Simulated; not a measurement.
## Bands of ScS

```xyz
2
Lattice="0.0000 2.5830 2.5830 2.5830 0.0000 2.5830 2.5830 2.5830 0.0000" Properties=species:S:1:pos:R:3 pbc="T T T"
Sc    2.5830    2.5830    2.5830
S     0.0000    0.0000    0.0000
```

Atoms are numbered in the order listed.

The cell is COD entry 1539525, as deposited and not checked against the literature; nothing was relaxed.

Spin polarisation is left out, and whether a magnetic state lies lower isn't shown here.

Theory: DFT, PBE, all-electron LAPW, scalar-relativistic.

The runs use a Γ-centred 10×10×10 k mesh, Fermi–Dirac smearing of 0.02 eV, basis error target 0.25 meV/atom, no spin polarisation.

Points in fractions of the reciprocal vectors of this cell: Γ (0, 0, 0), X (0.5, 0, 0.5), U (0.625, 0.25, 0.625), K (0.375, 0.375, 0.75), L (0.5, 0.5, 0.5), W (0.5, 0.25, 0.75). The path joins them by straight lines in the order Γ–X–U–K–Γ–L–W–X; legs that retrace an earlier one aren't tabulated. Energies are in eV from the Fermi level.

(1) Metal or insulator at this level of theory?

(2) Tabulate bands 9 to 16, counted from the lowest band of the run, along the path.

Results:

(1) No gap opens: metallic or semimetallic.

(2) 
```csv
k (1/Å),point,band 9,band 10,band 11,band 12,band 13,band 14,band 15,band 16
0.00,Γ,-15.67,-3.06,-3.06,-3.06,-0.37,-0.37,-0.37,0.13
0.30,,-15.45,-4.46,-3.46,-3.46,-0.73,0.25,0.39,0.39
0.61,,-14.97,-6.00,-3.98,-3.98,-1.46,0.55,1.65,1.65
0.91,,-14.61,-6.52,-4.24,-4.24,-2.05,0.86,2.23,2.23
1.22,X,-14.52,-6.48,-4.31,-4.31,-2.28,1.00,2.27,2.27
1.32,,-14.51,-6.46,-4.51,-4.35,-2.09,1.10,2.24,2.26
1.43,,-14.47,-6.40,-4.96,-4.46,-1.66,1.39,2.18,2.23
1.54,,-14.41,-6.31,-5.48,-4.60,-1.13,1.83,2.08,2.19
1.65,U,-14.35,-6.18,-5.97,-4.76,-0.54,1.93,2.11,2.38
1.83,,-14.32,-6.28,-5.92,-4.98,0.00,1.52,2.14,2.35
2.02,,-14.31,-6.36,-5.76,-5.19,0.78,0.80,2.14,2.37
2.20,,-14.32,-6.28,-5.92,-4.98,0.00,1.52,2.14,2.35
2.39,K,-14.35,-6.18,-5.97,-4.76,-0.54,1.93,2.11,2.38
2.71,,-14.35,-6.76,-5.57,-5.01,1.26,1.35,1.59,1.83
3.04,,-14.82,-6.13,-4.69,-4.63,0.46,0.74,1.06,1.66
3.36,,-15.42,-4.42,-3.81,-3.60,-0.15,-0.03,0.23,0.64
3.68,Γ,-15.67,-3.06,-3.06,-3.06,-0.37,-0.37,-0.37,0.13
3.94,,-15.50,-4.05,-3.55,-3.55,-0.11,-0.11,-0.10,0.83
4.21,,-15.04,-5.72,-4.34,-4.34,0.30,0.51,0.51,2.28
4.47,,-14.50,-7.07,-4.89,-4.89,1.00,1.29,1.29,3.59
4.73,L,-14.24,-7.61,-5.09,-5.09,1.72,1.72,1.99,2.29
4.95,,-14.25,-7.45,-5.22,-5.06,1.30,1.63,1.91,2.95
5.16,,-14.28,-6.99,-5.50,-5.04,0.94,1.16,2.01,2.97
5.38,,-14.31,-6.36,-5.76,-5.19,0.78,0.80,2.14,2.37
5.59,W,-14.32,-5.85,-5.85,-5.50,0.74,0.74,1.90,2.27
5.75,,-14.35,-6.13,-5.48,-5.35,-0.18,1.50,1.78,2.27
5.90,,-14.43,-6.33,-5.03,-4.96,-1.12,1.51,1.98,2.27
6.05,,-14.50,-6.44,-4.55,-4.51,-1.91,1.18,2.20,2.27
6.20,X,-14.52,-6.48,-4.31,-4.31,-2.28,1.00,2.27,2.27
```

Cost: the run behind this (2 atoms in its input) took 19 s of wall time on one thread (processor not recorded). The program was a development build.
